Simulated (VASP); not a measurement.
Here is a VASP 6.6.1 calculation.

INCAR

```
SYSTEM = Cu3Si
ALGO     = Fast           ! electronic algorithm
EDIFF    = 1E-7           ! SCF threshold, eV
ENCUT    = 520            ! plane-wave cutoff, eV
GGA      = PS             ! functional
ISIF     = 2              ! what is computed and relaxed
ISMEAR   = 0              ! smearing method
LASPH    = .True.         ! aspherical terms in the spheres
LCHARG   = .True.         ! write CHGCAR
LELF     = .True.         ! ELF
LREAL    = .False.        ! projectors in reciprocal space
LVHAR    = .True.       
LWAVE    = .False.        ! write WAVECAR
NBANDS   = 26             ! bands
NELM     = 100            ! most SCF steps
PREC     = Accurate       ! precision mode
SIGMA    = 0.1            ! smearing width, eV
```

The input KPOINTS:

```
k-points
0
Gamma
  16 16 16
  0 0 0
```

Contents of POSCAR:

```
Cu3Si
1.0
   -1.7921741550      1.7921741550      3.5806935105
    1.7921741550     -1.7921741550      3.5806935105
    1.7921741550      1.7921741550     -3.5806935105
Si Cu
1 3
Direct
    0.0000000000      0.0000000000      0.0000000000
    0.7500000000      0.2500000000      0.5000000000
    0.2500000000      0.7500000000      0.5000000000
    0.5000000000      0.5000000000      0.0000000000
```

Potentials or basis: VASP PAW PBE potentials, release 64 (Si, Cu).

Run with:

```console
$ cat potpaw_PBE.64/Si/POTCAR potpaw_PBE.64/Cu/POTCAR > POTCAR
$ mpirun -np 1 vasp_std > vasp.out
```

Q: Estimate the pressure.

A: 0.5 GPa.

Q: Predict the band gap on the k mesh.

A: None (metal or under the smearing width).

Stress tensor (GPa, compression positive):
```
0.58 0.00 0.00
0.00 0.58 0.00
0.00 0.00 0.44
```

Caveat: the PAW data sets were made with another functional, which shifts forces and pressure a little.

The PBEsol single point behind this (4 atoms in its input) took 9.8 min (wall time) on one MPI rank of AMD EPYC 9R45 (Zen 5). The host was shared with other jobs.
